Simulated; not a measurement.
**CaCuO2: do energies and stresses tell the same story?**

The calculation used DFT PBE+U, scalar-relativistic, plane waves, PAW.

Settings: cutoff 420 eV, Γ-centred mesh 12×12×14 on the computed 4-atom cell, Gaussian smearing of 0.10 eV; U_eff Cu 4.00 eV on the d shells (Löwdin-orthogonalised atomic orbitals); no spin polarisation.

Relaxed cell: P4/mmm, a = 3.891 Å, b = 3.891 Å, c = 3.202 Å, α = 90.00°, β = 90.00°, γ = 90.00°, 4 atoms in the primitive cell. Whether it is the stable form of this composition wasn't checked.

Energies at zero smearing and pressures from the stress tensor, at volumes with shape and atoms relaxed:
```
V (Å³/atom) E − E(first) (meV/atom) P (GPa)
     10.664                     0.00    18.08
     11.028                   -34.41    12.43
     11.391                   -56.96     7.61
     11.755                   -69.40     3.50
     12.118                   -73.20    -0.03
     12.482                   -69.61    -3.06
     12.845                   -59.67    -5.64
     13.330                   -38.12    -8.51
```

Q: Check P = −dE/dV between neighbouring volumes, and get the bulk modulus from the pressures alone.

A: With 1 eV/Å³ = 160.2 GPa:
```
middle V (Å³/atom)  −ΔE/ΔV (GPa) mean P (GPa)
            10.846        15.164        15.253
            11.209         9.940        10.019
            11.573         5.483         5.553
            11.937         1.673         1.730
            12.300        -1.580        -1.547
            12.664        -4.384        -4.349
            13.088        -7.121        -7.076
```

The two differ by 0.09 GPa at most. The mean of two end pressures misses the average over a step by about ΔV² P″/12, up to 0.07 GPa here; with that taken off 0.02 GPa remains. Around V = 12.118 Å³/atom, the two neighbours give B = −V ΔP/ΔV = 12.118 × 6.56 / 0.727 = 109.3 GPa, against B0 = 108.6 GPa from the Birch–Murnaghan fit of the energies.

Spin polarisation was left out, and a magnetic state may lie lower.

A ferromagnetic start lost its moments in a first run, so spin was left out; other magnetic orders weren't tried.

Cost: 9 runs of about 13 core-minutes in all, on Arm Neoverse V2 (shared hosts).